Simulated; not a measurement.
**GdTiGe**

Method: PBE, scalar-relativistic; collinear spin; PAW, 420 eV, Γ-centred 10×10×10 mesh, 0.05 eV Gaussian smearing; PAW files: the program's generated set soft_2.

```
CELL_PARAMETERS angstrom
-2.03451 2.03451 7.82664
2.03451 -2.03451 7.82664
2.03451 2.03451 -7.82664
ATOMIC_POSITIONS crystal
Gd 0.32516 0.32516 0.00000
Gd 0.67484 0.67484 0.00000
Ti 0.50000 0.00000 0.50000
Ti 0.00000 0.50000 0.50000
Ge 0.11975 0.11975 0.00000
Ge 0.88025 0.88025 0.00000
```

The chain of runs began from a cell as deposited in COD, expanded in volume.

Magnetic state: ferromagnetic, site spin moments Gd 7.22; Ti 0.77; Ge -0.05 μB.

Which orbitals carry the states at the Fermi level, and how many states are there?

Within 0.1 eV of it: Ti 3d 60 %, Gd 5d 25 % (shares among the projected shells). The density of states at the Fermi level is about 3.9 states/eV per cell, averaged over 0.3 eV.

Density of states (tetrahedra, averaged over 0.5 eV; states/eV per cell of 6 atoms; energy in eV from the Fermi level):

```
E (eV)   DOS
 -4.60  28.1
 -4.10   1.1
 -3.60   2.7
 -3.10   3.0
 -2.60   3.7
 -2.10   4.0
 -1.60   7.6
 -1.10   4.3
 -0.60   6.8
 -0.10   4.0
  0.40   8.9
  0.90  28.3
  1.40   6.3
  1.90   8.0
  2.40   6.1
  2.90   5.0
  3.40   4.7
  3.90   7.4
```

Without a U the 4f levels of Gd lie too near the Fermi level, so their share of the states there, and what hangs on it, is overstated. For elements this heavy, spin–orbit coupling would shift levels and gaps; it isn't included here. The run wasn't fully tested for a lower electronic state. Site moments are of spin, integrated over atomic spheres. Only parallel moments were tried, so the real magnetic order may be another.

The run behind this (6 atoms in its input, 2 SCF iterations) took 4 min (wall time) on 4 threads of Arm Neoverse N1, with a peak memory of 3.2 GiB. Launch command: `dft run input.yaml --threads 4 --pin off --max-ram 8192MiB --backend cpu --events-out ev --progress --plain --runs-dir out`. The host was shared, and the program was a development build.
